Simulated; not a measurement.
A plane-wave DFT run (scalar-relativistic PAW potentials unless the input names others): input and command.

```yaml
crystal:
  lattice:
    - [3.897, 0.0, 0.0]
    - [0.0, 3.897, 0.0]
    - [0.0, 0.0, 3.897]
  atoms:
    - { symbol: Ti, position: [0.0, 0.0, 0.0] }
    - { symbol: Pt, position: [0.0, 0.5, 0.5] }
    - { symbol: Pt, position: [0.5, 0.0, 0.5] }
    - { symbol: Pt, position: [0.5, 0.5, 0.0] }
basis:
  ecutwfc: 420
kpoints:
  mp_grid: { grid: [12, 11, 13] }
hamiltonian:
  xc: pbe
scf:
  occupations: { method: gaussian, width: 0.1 }
  max_iter: 60
output:
  forces: true
  eigenvalues: true
  stress: true
```

```bash
dft run input.yaml --threads 1 --pin off --max-ram 2560MiB --backend cpu --events-out ev --progress --plain --runs-dir out
```

Abridged log:
```
Warning: crystal.symmetry: narrowed to the stabiliser of the k-point mesh — unitary ops 48 → 8; excluded 40 operations that carry a point of the 12×11×13 mesh (shift [0, 0, 0]) off the mesh (the run samples exactly the mesh kpoints.mp_grid names, as under crystal.symmetry.detect: false, and its converged state has the mesh's symmetry, not the crystal's; ε∞, the Born charges and the force constants of a linear response (`dielectric:` by the response, `phonons.method: dfpt`) are averaged over those of the crystal's operations that the state keeps within a tolerance, where `mesh_tensors`, `unaver ...
Basis set: ecut = 420 eV, 1189 PW (Γ), exchange–correlation on 54×54×54 points (8 copies of the dense FFT grid, shifted against one another)
Bands: 40, of which v1, the nominal top of the filled ones, is band 33 counted from 1 (32 counted from 0)
Symmetry: 8 space group operations
k-points: 294 of 1716
SCF iter   1: F=—  HF=-40072.089174 eV  |F-HF|=—  |Δ(HF+E_count)|=         —  Δρ=1.57e-2  dr2=2.24e-1  ethr=1.77e-3  ⟨swp⟩=5.0  Hψ=37441  notcnv=0
SCF iter   2: F=—  HF=-40072.077601 eV  |F-HF|=—  |Δ(HF+E_count)|=   1.16e-2  Δρ=8.30e-3  dr2=6.83e-2  ethr=3.40e-4  ⟨swp⟩=2.0  Hψ=15437  notcnv=0  defer=122
SCF iter   3: F=—  HF=-40072.071882 eV  |F-HF|=—  |Δ(HF+E_count)|=   5.72e-3  Δρ=8.27e-4  dr2=2.76e-4  ethr=1.04e-4  ⟨swp⟩=2.0  Hψ=12707  notcnv=0  defer=122
SCF iter   4: F=—  HF=-40072.071913 eV  |F-HF|=—  |Δ(HF+E_count)|=   3.04e-5  Δρ=1.75e-4  dr2=2.77e-5  ethr=4.18e-7  ⟨swp⟩=2.0  Hψ=16979  notcnv=0  defer=122
SCF iter   5: F=—  HF=-40072.071919 eV  |F-HF|=—  |Δ(HF+E_count)|=   6.75e-6  Δρ=3.43e-5  dr2=4.83e-7  ethr=4.20e-8  ⟨swp⟩=1.3  Hψ=11565  notcnv=0  defer=135
SCF iter   6: F=-40072.071919 eV  HF=-40072.071919 eV  |F-HF|=4.56e-8  |Δ(HF+E_count)|=   1.20e-8  Δρ=8.58e-6  dr2=6.85e-8  ethr=1.52e-10  ⟨swp⟩=7.8  Hψ=44948  notcnv=0
SCF 1 converged in 6 iterations: F = -40072.071919 eV  dr2 = 6.85e-8
SCF converged after 6 iterations
Free energy (F): -40072.071919 eV
Harris-Foulkes:  -40072.071919 eV  (|F-HF|=4.56e-8)
Internal energy: -40072.066843 eV  (E = F + TS)
E sigma→0 (E₀):  -40072.069381 eV
Entropy (-TS):   -0.005076 eV (-1.269 meV/atom)
Fermi energy:    22.589983 eV
--- Forces (eV/Å), atoms counted from 1 ---
  atom   1  Ti     0.00000000     0.00000000     0.00000000
  atom   2  Pt     0.00000000     0.00000000     0.00000000
  atom   3  Pt     0.00000000     0.00000000     0.00000000
  atom   4  Pt     0.00000000     0.00000000     0.00000000
--- Stress (GPa, compression-positive) ---
       10.165854       0.000000       0.000000
        0.000000      10.137702       0.000000
        0.000000       0.000000      10.059453
  P = ⅓ Tr σ = 10.1210 GPa (101.210 kbar)
```

One setting here is unusual or wrong in general: a mesh that breaks the symmetry (kpoints.mp_grid.grid: [12, 12, 12] → [12, 11, 13]). For this cell it did little harm to the result: the run converged in 6 SCF iterations (reference: 6) with an energy at zero smearing 0.04 meV/atom below the reference's, pressure 10.12 GPa, largest force 0.000 eV/Å, no gap on the mesh. The program drops the symmetry operations that the mesh breaks, which leaves more k-points to solve, 294 here. The stress tensor, though, breaks the crystal's symmetry by up to 0.06 GPa, which comes from the mesh. A reference run from the same start on usual settings converged with pressure 10.11 GPa, largest force 0.000 eV/Å, no gap on the mesh.

It took 31 s on 1 thread of Arm Neoverse V1, on a shared host, peak memory 0.68 GiB.